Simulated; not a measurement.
# AgPt on a mismatched substrate

Method: DFT PBE, scalar-relativistic, plane waves, PAW. Run with 420 eV cutoff, 15×15×4 k-mesh, Gaussian smearing of 0.10 eV, no spin polarisation.

The relaxed crystal:

```
Ag Pt
1.0
     2.81436    0.00000    0.00000
    -1.40718    2.43730    0.00000
     0.00000    0.00000   14.36508
Ag Pt
3 3
Cartesian
  0.0000 0.0000 0.0000
  1.4072 0.8124 4.7884
  0.0000 1.6249 9.5767
  1.4072 0.8124 11.9709
  0.0000 1.6249 2.3942
  0.0000 0.0000 7.1825
```

The a-b plane is strained alike in both directions, as on a substrate, while c and the atoms relax within the symmetry that the strain leaves. Stress is positive in compression; energies are free energies at the smearing used, per atom. In a metal the modulus and the response of c depend on the k mesh and the smearing, and in simple metals such as Al they can be off by tens of per cent.

Spin–orbit coupling is left out, which can shift energies with elements as heavy as these.

```csv
strain (%),c (Å),σ in plane (GPa),ΔE (meV/atom)
-4.5,14.9357,20.19,78.13
-3.0,14.7650,11.44,30.27
-1.5,14.5845,4.63,6.03
+0.0,14.3651,-0.32,0.00
+1.5,14.1875,-4.43,7.74
+3.0,13.9961,-7.57,26.42
+4.5,13.8135,-10.06,53.78
```

Question: Get the biaxial modulus twice, from the stresses and from the energies of the innermost pair.

Answer: From stress: M = −Δσ/Δε = (4.63 − (-4.43)) / 0.030 = 302 GPa. Two in-plane directions each store σε/2, so the energy density is Mε²: M = (mean ΔE)/(V ε²) = 6.89 meV / (16.423 Å³ × 0.015²) × 0.16022 GPa Å³/meV = 299 GPa. The two agree.

Question: How well does Mε², with M from the stresses, predict the outermost points?

Answer: 62.7 meV predicted against 78.1 computed at -4.5 %; 62.7 meV predicted against 53.8 computed at +4.5 %. Compression costs more than stretching, the usual sign of bonds that stiffen as they shorten.

Question: How does c respond, and up to what thickness can a film with 1 % or 2 % misfit stay coherent on a thick substrate?

Answer: c answers with ε_c = −0.92 ε. In an isotropic solid that ratio is 2ν/(1 − ν), so ν = r/(2 + r) = 0.32. A film of thickness h stores Mε²h per area, 30.2 mJ/m² per nm at 1 %. The Matthews–Blakeslee balance for pure edge misfit dislocations, h = b/(8πf(1 + ν)) × (ln(h/b) + 1), with b taken as the in-plane vector a = 2.81 Å, solved by iteration, gives 2.8 nm at f = 1 % and 0.9 nm at 2 %. This is an isotropic estimate in which the moduli cancel; the real Burgers vector, glide system, anisotropy and slow kinetics can shift it by a factor of a few, mostly upward.

Wall-clock times with 6 atoms in the input, where recorded: PBE single point, 23 s; PBE cell relaxation (6 runs), 61 to 91 s each. They ran on one thread (processor not recorded). The times give a sense of scale, and aren't a controlled comparison. The program was a development build.
